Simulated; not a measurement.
**TlCl with Na replacing Tl: field gradients at two levels of theory**

Cell: a supercell of TlCl (CsCl type, Pm-3m) built from an entry of the Crystallography Open Database (COD), with the ions relaxed around the defect (PBE).

```cif
data_NaTl15Cl16
_symmetry_space_group_name_H-M 'Fm-3m'
_symmetry_Int_Tables_number 225
_cell_length_a 15.3360
_cell_length_b 15.3360
_cell_length_c 15.3360
_cell_angle_alpha 90.000
_cell_angle_beta 90.000
_cell_angle_gamma 90.000
loop_
_atom_site_label
_atom_site_type_symbol
_atom_site_symmetry_multiplicity
_atom_site_Wyckoff_symbol
_atom_site_fract_x
_atom_site_fract_y
_atom_site_fract_z
Na Na 4 a 0.0000 0.0000 0.0000
Tl2 Tl 24 d 0.0000 0.2500 0.2500
Tl5 Tl 8 c 0.2500 0.2500 0.2500
Tl8 Tl 24 e 0.2482 0.5000 0.5000
Tl12 Tl 4 b 0.5000 0.5000 0.5000
Cl17 Cl 32 f 0.1204 0.1204 0.1204
Cl21 Cl 32 f 0.3734 0.3734 0.3734
```

One atom of each set is listed; the run and its k-mesh use a cell of 32 atoms with edges of 10.84, 10.84, 10.84 Å.

First run. Computed with an electronic-structure code: DFT, PBE, plane waves and PAW, scalar-relativistic, 420 eV cutoff, Γ-centred 2×2×2 k-points, Fermi–Dirac smearing 0.01 eV.

```tsv
site	V_zz (10²¹ V/m²)	η
Na	0.00	–
Tl2	-1.29	0.57
Tl8	-0.80	0.00
Cl17	-0.42	0.00
Cl21	0.49	0.00
```

Second run. The same atoms and settings, except that the functional is r2SCAN and the cutoff is 500 eV.

**Question.** Given the first result, estimate the second.

**Answer.** 

| site | V_zz | η | change of V_zz |
| --- | --- | --- | --- |
| Na | 0.00 | – | 0.00 |
| Tl2 | -1.26 | 0.54 | +0.03 |
| Tl8 | -0.80 | 0.00 | 0.00 |
| Cl17 | -0.22 | 0.00 | +0.20 |
| Cl21 | 0.46 | 0.00 | -0.03 |

The largest change of V_zz is on Cl17, from -0.42 to -0.22. In per cent, |V_zz| changes by -2 to 0 on Tl (all sites that start above 0.5). Other sites without a gradient aren't listed.

The defect repeats with the cell of 32 atoms, so it feels its images: sites between two images don't show the values beside a lone defect, and zeros or small values of η there can come from the images' arrangement. The relaxation keeps the site symmetry m-3m of the start, so the impurity can't leave its site; a start off the site could end lower. Spin–orbit coupling is left out, which by the program's warning shifts gradients at and beside heavy atoms such as Tl by some per cent, and by up to a factor of two.

Run times: of two timed runs behind this (inputs of 32 atoms), the shorter took 71 s of wall time and the longer 73 s, on one thread of Intel Xeon Platinum 8488C (Sapphire Rapids). Launch command: `dft run input.yaml --threads 1 --pin off --max-ram 3072MiB --backend cpu --events-out ev --progress --plain --runs-dir out`. The hosts were shared, so the times are rough. The program was a development build.
